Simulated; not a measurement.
Computed with an electronic-structure code, DFT PBE, scalar-relativistic, plane waves, PAW. All cells share a 420 eV cutoff and Γ-centred k meshes spaced at most about 0.3 Å⁻¹ (about 0.25 or finer for metals, 2π included). No spin polarisation in the final relaxations.

All energies are static (0 K, no zero-point motion). Lower structures may exist.

Task: Which of these relaxed structures of B₂Ru is the lowest in energy?
1.

```
B Ru
1.0
     2.81352    0.00000    0.00000
     0.00000    2.81352    0.00000
     0.00000    0.00000    3.45951
B Ru
2 1
Cartesian
  1.4068 0.0000 0.0000
  0.0000 1.4068 0.0000
  0.0000 0.0000 1.7298
```

2.

```
B Ru
1.0
     3.06307    0.00000    0.00000
    -1.53154    2.65270    0.00000
     0.00000    0.00000    7.07551
B Ru
4 2
Direct
  0.33333 0.66667 0.13006
  0.33333 0.66667 0.86994
  0.66667 0.33333 0.86994
  0.66667 0.33333 0.13006
  0.00000 0.00000 0.68432
  0.00000 0.00000 0.31568
```

3.

```
B Ru
1.0
     2.87358    0.00000    0.00000
     0.00000    2.87358    0.00000
     0.00000    0.00000    7.01504
B Ru
4 2
Direct
  0.00000 0.50000 0.64800
  0.50000 0.00000 0.35200
  0.00000 0.00000 0.00000
  0.50000 0.50000 0.50000
  0.00000 0.50000 0.24522
  0.50000 0.00000 0.75478
```

4.

```
B Ru
1.0
     2.87523    0.00000    0.00000
     0.00000    4.65396    0.00000
     0.00000    0.00000    4.05154
B Ru
4 2
Direct
  0.00000 0.80429 0.36373
  0.00000 0.19571 0.36373
  0.50000 0.30429 0.63627
  0.50000 0.69571 0.63627
  0.00000 0.00000 0.84807
  0.50000 0.50000 0.15193
```

Result: 4. It has space group Pmmn (No. 59); the next, 2, with space group P6/mmm (No. 191), lies 0.38 eV/atom higher. Counting B atoms around Ru (those within 1.25 times the shortest such distance or 1.15 times the sum of covalent radii, 1.27 where that leaves under three), the lowest has Ru 8 and the next has Ru 6. The lowest and the next both hold B–B nets.

The Pmmn cell at 9.0 Å³/atom was relaxed from a cell as deposited in COD. Cells relaxed within their symmetry can be saddle points. Some structure types and database cells were kept out of the candidates from the start, so a known form may be missing.

Cost: 4 of the runs behind this (PBE cell relaxation; inputs of 3 to 6 atoms) took 80 s to 3 min of wall time each, on one thread of Intel Xeon at 2.5 GHz (Skylake/Cascade Lake). Launch command: `dft run input.yaml --threads 1 --pin off --max-ram 2560MiB --backend cpu --events-out ev --progress --plain --runs-dir out`. The hosts were shared with other jobs. The program was a development build.
